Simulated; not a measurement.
# TiNCl (Pmmn): tuning threads

Aim: find the choice of threads that runs TiNCl fastest, at PBE. This setting moves, with any that are tied to it; all else stays.

Everything below comes from runs of the program. Logs are shortened: lines on timing, memory, paths and dates and some standing lists are left out, and cuts for length are marked.

### Step 1. The crystal as given

Symmetry: Pmmn, No. 59, orthorhombic system. Conventional cell: a = 3.258 Å, b = 3.937 Å, c = 7.803 Å, α = 90.00°, β = 90.00°, γ = 90.00°. Around Ti (site symmetry mm2) lie 4 N at 2.01 Å. Cl (site symmetry mm2) is surrounded by 2 Ti at 2.42 Å. Around N (site symmetry mm2) lie 4 Ti at 2.01 Å.

### Step 2. With threads 56

Contents of input.yaml:

```yaml
crystal:
  lattice:
    - [3.258, 0.0, 0.0]
    - [0.0, 3.937, 0.0]
    - [0.0, 0.0, 7.803]
  atoms:
    - { symbol: Ti, position: [0.5, 0.0, 0.9] }
    - { symbol: Ti, position: [0.0, 0.5, 0.1] }
    - { symbol: Cl, position: [0.0, 0.0, 0.67] }
    - { symbol: Cl, position: [0.5, 0.5, 0.33] }
    - { symbol: "N", position: [0.0, 0.0, 0.05] }
    - { symbol: "N", position: [0.5, 0.5, 0.95] }
kpoints:
  mp_grid: { grid: [8, 7, 4] }
scf:
  occupations: { method: fermi_dirac, width: 0.05 }
hamiltonian:
  xc: pbe
  pseudopotentials: { kind: all_electron, datasets: crystal }
output:
  forces: true
  stress: true
  eigenvalues: true
```

Potentials or basis: all-electron PAW datasets made for the crystal.

Launch:

```
$ dft run input.yaml --threads 56 --pin off --max-ram 65536MiB --backend cpu --events-out ev --progress --plain --runs-dir out
```

Wall time 4.9 s (56 threads of Arm Neoverse N1, host not shared); peak memory 2.4 GiB.

Results (log left out):

```
Free energy            : -74572.2515 eV
Pressure               : 2.5 GPa
Largest force          : 0.518 eV/Å
Band gap on the k mesh : 0.61 eV, direct
```

### Step 3. With threads 32

input.yaml is that of step 2.

Potentials or basis: all-electron PAW datasets made for the crystal.

Launch:

```
$ dft run input.yaml --threads 32 --pin off --max-ram 65536MiB --backend cpu --events-out ev --progress --plain --runs-dir out
```

It took 5.3 s on 32 threads of Arm Neoverse N1, host not shared; peak memory 2.1 GiB.

The run converged. Its results:

```yaml
Free_energy: -74572.2515 eV
Pressure: 2.5 GPa
Largest_force: 0.518 eV/Å
Band_gap_on_the_k_mesh: 0.61 eV, direct
```

### Step 4. With threads 16

input.yaml is that of step 3.

Launch:

```
$ dft run input.yaml --threads 16 --pin off --max-ram 65536MiB --backend cpu --events-out ev --progress --plain --runs-dir out
```

Wall time 6.9 s (16 threads of Arm Neoverse N1, host not shared); peak memory 1.6 GiB.

It converged, with:

```yaml
Free_energy: -74572.2515 eV
Pressure: 2.5 GPa
Largest_force: 0.518 eV/Å
Band_gap_on_the_k_mesh: 0.61 eV, direct
```

### Step 5. With threads 8

input.yaml is that of step 4.

Launch:

```
$ dft run input.yaml --threads 8 --pin off --max-ram 65536MiB --backend cpu --events-out ev --progress --plain --runs-dir out
```

Run time: 11 s. Hardware: 8 threads of Arm Neoverse N1, host not shared; peak memory 1.3 GiB.

It converged, with:

```
Free energy            : -74572.2515 eV
Pressure               : 2.5 GPa
Largest force          : 0.518 eV/Å
Band gap on the k mesh : 0.61 eV, direct
```

### Step 6. With threads 4

input.yaml is that of step 5.

Potentials or basis: all-electron PAW datasets made for the crystal.

Launch:

```
$ dft run input.yaml --threads 4 --pin off --max-ram 65536MiB --backend cpu --events-out ev --progress --plain --runs-dir out
```

What it wrote:

```text
Warning: RAYON_NUM_THREADS=56 ignored (pool sized by the plan → 4); use --threads N
hamiltonian.pseudopotentials.datasets: crystal makes datasets for this crystal and solves the spheres of its atoms anew in each pass: cutoff 400.0 eV, the density's 1600.0 eV; for an error of 0.50 meV an atom under PBE, 3.0 meV for the cell; an energy difference from a run of another recipe may be off by several times the error for the cell, under r2SCAN by more, where some 0.1 meV an atom stays at smaller errors; N in spheres of 0.910 Å, 5 of its electrons in bands; Cl in spheres of 1.328 Å, 7 of its electrons in bands; Ti in spheres of 1.090 Å, 12 of its electrons in bands
Engine: dft, aarch64-unknown-linux-gnu
Pseudopotentials: kind: all_electron
Pseudopotential: Ti, paw, valence charge 12, recommended cutoff 400 eV (normal), crystal/all_electron/pbe/scalar/gaussian/Ti, Koelling and Harmon's equation, gaussian nucleus
Pseudopotential: Cl, paw, valence charge 7, recommended cutoff 400 eV (normal), crystal/all_electron/pbe/scalar/gaussian/Cl, Koelling and Harmon's equation, gaussian nucleus
Pseudopotential: N, paw, valence charge 5, recommended cutoff 400 eV (normal), crystal/all_electron/pbe/scalar/gaussian/N, Koelling and Harmon's equation, gaussian nucleus
Functional definition: PBE
  parameter kappa = 0.804
  parameter beta = 0.06672455060314922
  exchange = pbe_x(kappa = kappa, mu = beta*pi^2/3)
  correlation = pbe_c(beta = beta)
Crystal: 6 atoms, lattice volume = 100.087 Å³
Basis set: ecut = 400 eV, 1815 PW (Γ), exchange–correlation on 48×54×108 points (8 copies of the dense FFT grid, shifted against one another)
Bands: 30, of which v1, the nominal top of the filled ones, is band 24 counted from 1 (23 counted from 0)
Symmetry: 8 space group operations
Space group: Pmmn (ITA 59), of the structure as read, at distance tolerance 4.6e-5 Å
k-points: 60 of 224
Non-local potential: Ti, projectors of the file, l = 0: 2, l = 1: 2, l = 2: 2
Non-local potential: Cl, projectors of the file, l = 0: 1, l = 1: 1
Non-local potential: N, projectors of the file, l = 0: 1, l = 1: 2
PAW form: soft (Blöchl's): semilocal exchange-correlation on the pseudo side does not see the compensation charge
PAW one-centre angular grid: Ti, 590 points (default); XC on its mesh's 1875 points in the sphere
PAW one-centre angular grid: Cl, 110 points (default); XC on its mesh's 1969 points in the sphere
PAW one-centre angular grid: N, 110 points (default); XC on its mesh's 1925 points in the sphere
Initial density: superposition of atomic densities (neutral atoms: chi_scale 0, normalization atom)
Initial wavefunctions: pseudopotential atomic-orbital guess
Functional: x = pbe(κ = 0.804, μ = 0.2195149727645171), c = pbe(β = 0.06672455060314922)
iter 1 solved again at ethr=7.49e-2 eV; its pass at ethr=1.00e-1 eV (dr2=3.60e1 eV) is discarded
SCF iter   1: F=—  HF=-74579.828028 eV  |F-HF|=—  |Δ(HF+E_count)|=         —  Δρ=1.73e-1  dr2=3.58e1  ethr=7.49e-2  ⟨swp⟩=2.0  Hψ=8892  notcnv=0
preconditioner: auto → Resta (q_TF=auto, 2.414 Å⁻¹)  ε∞=5.7  [insulator: Δε(μ)=2.221 eV  Ē_g=9.709 eV  σ=0.050 eV  W_gap=1.00  n_scr=20 (ndim 8)  ℏωp=21.0 eV  f_vac=0.053  D(μ)=0.00/eV (n_scr^D=0)  ε∞_Penn≈5.7]
SCF iter   2: F=—  HF=-74573.028515 eV  |F-HF|=—  |Δ(HF+E_count)|=    6.80e0  Δρ=7.78e-2  dr2=5.49e0  ethr=7.45e-2  ⟨swp⟩=3.9  Hψ=4731  notcnv=0
SCF iter   3: F=—  HF=-74572.414116 eV  |F-HF|=—  |Δ(HF+E_count)|=   6.14e-1  Δρ=2.57e-2  dr2=9.44e-1  ethr=1.14e-2  ⟨swp⟩=3.6  Hψ=4232  notcnv=0
SCF iter   4: F=—  HF=-74572.312171 eV  |F-HF|=—  |Δ(HF+E_count)|=   1.02e-1  Δρ=2.14e-2  dr2=5.11e-1  ethr=1.97e-3  ⟨swp⟩=4.0  Hψ=4721  notcnv=0
SCF iter   5: F=—  HF=-74572.247013 eV  |F-HF|=—  |Δ(HF+E_count)|=   6.52e-2  Δρ=7.70e-3  dr2=7.38e-2  ethr=1.06e-3  ⟨swp⟩=2.2  Hψ=4216  notcnv=0
SCF iter   6: F=—  HF=-74572.256236 eV  |F-HF|=—  |Δ(HF+E_count)|=   9.22e-3  Δρ=6.56e-3  dr2=5.04e-2  ethr=1.54e-4  ⟨swp⟩=3.6  Hψ=4763  notcnv=0
SCF iter   7: F=—  HF=-74572.251564 eV  |F-HF|=—  |Δ(HF+E_count)|=   4.67e-3  Δρ=4.15e-3  dr2=2.05e-2  ethr=1.05e-4  ⟨swp⟩=2.0  Hψ=3256  notcnv=0
iter 8 solved again at ethr=5.42e-7 eV; its pass at ethr=4.28e-5 eV (dr2=2.60e-4 eV) is discarded
SCF iter   8: F=—  HF=-74572.251516 eV  |F-HF|=—  |Δ(HF+E_count)|=   4.80e-5  Δρ=4.87e-4  dr2=2.55e-4  ethr=5.42e-7  ⟨swp⟩=2.5  Hψ=8494  notcnv=0
SCF iter   9: F=—  HF=-74572.251518 eV  |F-HF|=—  |Δ(HF+E_count)|=   2.07e-6  Δρ=1.78e-4  dr2=3.58e-5  ethr=5.30e-7  ⟨swp⟩=2.6  Hψ=3308  notcnv=0
SCF iter  10: F=—  HF=-74572.251521 eV  |F-HF|=—  |Δ(HF+E_count)|=   3.53e-6  Δρ=9.40e-5  dr2=1.04e-5  ethr=7.47e-8  ⟨swp⟩=4.0  Hψ=4239  notcnv=0
SCF iter  11: F=—  HF=-74572.251521 eV  |F-HF|=—  |Δ(HF+E_count)|=   5.52e-7  Δρ=3.92e-5  dr2=1.76e-6  ethr=2.17e-8  ⟨swp⟩=2.4  Hψ=3277  notcnv=0
SCF iter  12: F=-74572.251521 eV  HF=-74572.251521 eV  |F-HF|=4.79e-9  |Δ(HF+E_count)|=   1.07e-7  Δρ=5.75e-6  dr2=4.00e-8  ethr=3.67e-9  ⟨swp⟩=3.9  Hψ=3962  notcnv=0
SCF 1 converged in 12 iterations: F = -74572.251514 eV  dr2 = 4.00e-8
  Residual-converged pass: ⟨swp⟩=4.7  Hψ=5320  notcnv=0  max |occ|·‖R‖ = 6.7e-6 eV (tolerance 6.7e-6 eV)  dr2=4.34e-8  dr2_onsite=1.42e-8  max |Δocc| = 3.2e-11
SCF converged after 12 iterations
Free energy (F): -74572.251514 eV
Harris-Foulkes:  -74572.251514 eV  (|F-HF|=4.79e-9)
Internal energy: -74572.251457 eV  (E = F + TS)
E sigma→0 (E₀):  -74572.251486 eV
Entropy (-TS):   -0.000056 eV (-0.009 meV/atom)
Past the cutoff: the bands carry plane waves up to 1.75 times it, of which those up to 1.5 times it add -0.000202 eV an atom, each by itself; the spheres take 0.000128 eV an atom off the energy for waves past 1.75 times it
By the cutoff:   a pressure is off by up to 0.005 GPa (1.2 times the spheres' own share and the shells' term, over an atom's volume, and 0.004 GPa: a bound that held against runs at twice the plane waves)
Past the cutoffs: a stress includes 0.0010 GPa for waves and charges beyond them, in addition to the slope of what the spheres take
In the spheres:  the bands' charges fall short by 4.0e-7 e at most (sound up to 1e-3)
Fermi energy:    7.415954 eV
--- Per-component energies (eV) ---
  E_band       = -480.585998
  E_kinetic    = 970.431389
  E_local      = -4698.579340  (includes V_loc(G=0)·N_el)
  E_nonlocal   = 56.799378
  E_hartree    = 2185.624642
  E_xc         = -433.164506
  E_vxc        = -563.389541  (∫ρ·V_xc dr)
  E_paw        = -74858.159816  (= ΣΔE_a)
  E_vpaw       = -4971.949890  (= ΣTr[D̂ρ^β])
  E_ewald      = -2150.057120
  E_smearing   = -0.000056  (= −TS)
  E_closure    = 4354.853916  (closes the sum)
  Σ components = -74572.251514   (vs F -74572.251514, Δ=0.00e0)
  The terms above E_closure are by the made datasets' own strengths, without shells solved beside the bands.
--- Forces (eV/Å), atoms counted from 1 ---
  atom   1  Ti    -0.00000000     0.00000000     0.51817049
  atom   2  Ti     0.00000000     0.00000000    -0.51817049
  atom   3  Cl     0.00000000     0.00000000    -0.38658251
  atom   4  Cl    -0.00000000     0.00000000     0.38658251
  atom   5  N      0.00000000     0.00000000    -0.04676942
  atom   6  N     -0.00000000     0.00000000     0.04676942
  max |Σ_I F_I| component: 5.55e-17 eV/Å
--- Stress (GPa, compression-positive) ---
        2.229697       0.000000      -0.000000
        0.000000       1.552558      -0.000000
       -0.000000      -0.000000       3.604250
  P = ⅓ Tr σ = 2.4622 GPa (24.622 kbar)
--- Band table (eV; the first three rows and the last of 60) ---
  k-point 0: bands = ["-50.2157", "-50.1477", "-26.5809", "-26.5428", "-26.4324", "-26.4320", "-26.3038", "-26.2885", "-8.3763", "-7.8143", "-7.1259", "-6.1202", "2.1401", "2.7034", "2.7340", "3.1065", "4.0789", "4.4264", "4.4365", "4.7064", "5.0607", "5.3391", "6.2241", "7.1107", "7.7213", "8.7884", "9.2801"]
  k-point 1: bands = ["-50.2157", "-50.1477", "-26.5809", "-26.5428", "-26.4325", "-26.4320", "-26.3038", "-26.2885", "-8.3238", "-7.9169", "-7.0708", "-6.1219", "1.9578", "2.7036", "3.0170", "3.1116", "4.0443", "4.3929", "4.4746", "4.7467", "5.1351", "5.1423", "6.1706", "7.1106", "7.7213", "8.7832", "9.2313"]
  k-point 2: bands = ["-50.2157", "-50.1477", "-26.5809", "-26.5428", "-26.4325", "-26.4320", "-26.3038", "-26.2885", "-8.2340", "-8.0490", "-7.0236", "-6.1238", "1.8398", "2.7037", "3.1167", "3.2512", "4.0122", "4.3658", "4.5985", "4.7807", "4.8456", "5.2133", "6.1106", "7.1104", "7.7214", "8.7780", "9.1870"]
  k-point 59: bands = ["-50.1685", "-50.1685", "-26.6526", "-26.6526", "-26.4743", "-26.4743", "-26.3252", "-26.3252", "-7.4202", "-7.4202", "-5.9454", "-5.9454", "1.5887", "1.5887", "2.6577", "2.6577", "3.5898", "3.5898", "3.8544", "3.8544", "4.7116", "4.7116", "5.1177", "5.1177", "9.0922", "9.0922", "9.1899"]
```

Wall time 20 s (4 threads of Arm Neoverse N1, host not shared); peak memory 1.2 GiB.

Results:

```yaml
Free_energy: -74572.2515 eV
Pressure: 2.5 GPa
Largest_force: 0.518 eV/Å
Band_gap_on_the_k_mesh: 0.61 eV, direct
```

### Step 7. Result

| threads | energy less the last converged row (meV/atom) | SCF cycles | wall time (s) | peak memory (GiB) |
| --- | --- | --- | --- | --- |
| 56 | 0.00 | 12 | 4.9 | 2.4 |
| 32 | 0.00 | 12 | 5.3 | 2.1 |
| 16 | 0.00 | 12 | 6.9 | 1.6 |
| 8 | 0.00 | 12 | 11 | 1.3 |
| 4 | 0.00 | 12 | 20 | 1.2 |

Fastest here: 56 (4.9 s), level within noise with 32; slowest of those that converged: 4 (20 s). These are single runs, one after another on one machine, so differences under about a fifth mean little.

Caveats: an odd mesh through Γ misses points on the zone boundary, where band edges often lie.
